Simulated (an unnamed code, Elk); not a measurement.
# Sb: Kohn–Sham core eigenvalues

```xyz
1
Lattice="0.0000 2.3050 2.3050 2.3050 0.0000 2.3050 2.3050 2.3050 0.0000" Properties=species:S:1:pos:R:3 pbc="T T T"
Sb    0.0000    0.0000    0.0000
```

The conventional cell has a = 4.610 Å, b = 4.610 Å, c = 4.610 Å, α = 90.00°, β = 90.00°, γ = 90.00°. Sb (atom 1) has 12 Sb at 3.26 Å as nearest neighbours.

The cell comes from COD entry 9013009, which wasn't checked; take it as a given geometry.

These are results of DFT, PBE, all-electron APW+lo, Dirac cores, scalar-relativistic bands in Elk 11.2.3 with local patches, not measurements.

The runs use a Γ-centred 11×11×11 k mesh, Fermi–Dirac smearing of 0.0544 eV, R·Kmax = 8 on the mean sphere radius, lmax = 10, no spin polarisation; the unnamed code's LAPW agrees with Elk's plain run of this crystal in finding no gap (where the two part, Elk's levels and gaps are left out).

Levels are Kohn–Sham eigenvalues in eV below the Fermi level. Cores are solved by the Dirac equation on point nuclei, without Breit or QED terms; the bands are scalar-relativistic. These are initial-state values: measured binding energies are usually larger (except deep s levels of the heaviest atoms), while splittings and shifts carry over better.

Sb (sphere radius 2.60 bohr, 48.95 e inside): 1s 30281.0, 2s 4602.9, 2p1/2 4305.8, 2p3/2 4054.0, 3s 899.04, 3p1/2 777.63, 3p3/2 731.16, 3d3/2 516.86, 3d5/2 507.20, 4s 144.48, 4p1/2 103.44, 4p3/2 94.85

**Question.** What are the spin–orbit splittings of the core shells of Sb?

**Answer.** 2p 251.8 eV, 3p 46.5 eV, 3d 9.7 eV, 4p 8.6 eV.

Shifts from these values (positive: deeper below the Fermi level) under changes of the run:

```csv
change,Sb 1s (eV),Sb 4p3/2 (eV)
functional PBEsol,-15.66,?
volume scaled by 1.03,0.00,-0.01
volume scaled by 0.9405,0.00,+0.04
volume scaled by 0.97,0.00,+0.01
functional revPBE,+1.20,?
volume scaled by 1.06,+0.01,-0.01
volume scaled by 0.96,0.00,+0.02
volume scaled by 0.99,0.00,0.00
volume scaled by 1.02,0.00,-0.01
volume scaled by 0.94,0.00,+0.04
volume scaled by 0.98,0.00,+0.01
volume scaled by 1.01,0.00,0.00
volume scaled by 1.04,+0.01,-0.01
```

**Question.** Give the missing entry: row "functional revPBE", column "Sb 4p3/2 (eV)".

**Answer.** +0.08.

**Question.** Give the missing entry: row "functional PBEsol", column "Sb 4p3/2 (eV)".

**Answer.** -0.22.

Wall-clock times: unnamed code, 7.5 s, on one thread of Arm Neoverse processors (where recorded). Time covers all that its run computed. The unnamed code was a development build.
